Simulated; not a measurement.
## Nb$_{2}$O$_{5}$ (C2/m), an elastic constant from a strain scan

Level of theory: DFT PBEsol, scalar-relativistic, plane waves, PAW. Cutoff 420 eV, Γ-centred 8×8×8 k-points, Gaussian smearing of 0.05 eV. No spin polarisation. Energies are free energies at this smearing, counted from the undisturbed cell; pressure is positive in compression.

The starting cell (relaxed at this level; it needn't be the usual structure):

```
Nb O
1.0
     6.43409   -1.91020    0.01018
     6.43409    1.91020    0.01018
    -0.05191    0.00000    3.95799
Nb O
2 5
Direct
  0.85338 0.85338 0.93762
  0.14662 0.14662 0.06238
  0.85114 0.85114 0.48675
  0.14886 0.14886 0.51325
  0.00000 0.00000 0.00000
  0.68485 0.68485 0.00376
  0.31515 0.31515 0.99624
```

The cell is strained by ε times the Voigt pattern (0, 0, 0, 0, 1, 0) (xx, yy, zz, yz, xz, xy; engineering shear) with fractional coordinates fixed. The cell holds 7 atoms in V0 = 97.29 Å³. The stress column is τ = (1/V0) dE/dε, got from the stress tensor σ (compression positive) at each point as −det(1 + εP) σ : P(1 + εP)⁻¹, with P the pattern as a tensor.

| ε | ΔE (meV/atom) | τ (GPa) |
| --- | --- | --- |
| -0.0750 | 14.109 | -4.340 |
| -0.0500 | 6.279 | -2.886 |
| -0.0250 | 1.573 | -1.443 |
| 0.0000 | 0.000 | -0.001 |
| 0.0250 | 1.572 | 1.451 |
| 0.0500 | 6.318 | 2.924 |
| 0.0750 | 14.283 | 4.429 |
| 0.0875 | 19.500 | 5.195 |
| 0.1000 | ? | ? |

Task: Which combination of elastic constants does this scan measure, and how large is it?

Result: For small ε, τ = τ0 + Kε with K = pᵀCp, which for this pattern is C55 in the Cartesian frame shown. The parabola through τ at ε = -0.0250, 0 and 0.0250 has slope K = 58 GPa at zero. The energies per cell, E = NΔE, of the same two points give K = 2[E(ε₊)/ε₊ − E(ε₋)/ε₋]/[(ε₊ − ε₋)V0] = 58 GPa, in agreement. These are clamped-ion values.

Task: Predict the withheld row at ε = 0.1000 from the harmonic law, and compare.

Result: ΔE = V0(τ0 ε + Kε²/2)/N = 25.096 meV/atom and τ = 5.79 GPa. The calculation gives 25.554 meV/atom and 5.97 GPa, a miss of 1.8 % of the harmonic energy, so the harmonic law still holds here.

Forces appear on the atoms along this scan, and letting them relax would lower the energy and soften the response.

Cost: 10 of the runs behind this (PBEsol single point; inputs of 7 atoms) needed 6.8 to 21 s of wall time each (median 7.1 s), on 2 threads of Intel Xeon 6975P-C (Granite Rapids) or Intel Xeon at 2.7 GHz. Launch command: `dft run input.yaml --threads 2 --pin off --max-ram 5120MiB --backend cpu --events-out ev --progress --plain --runs-dir out`. The hosts were shared with other jobs. The program was a development build.
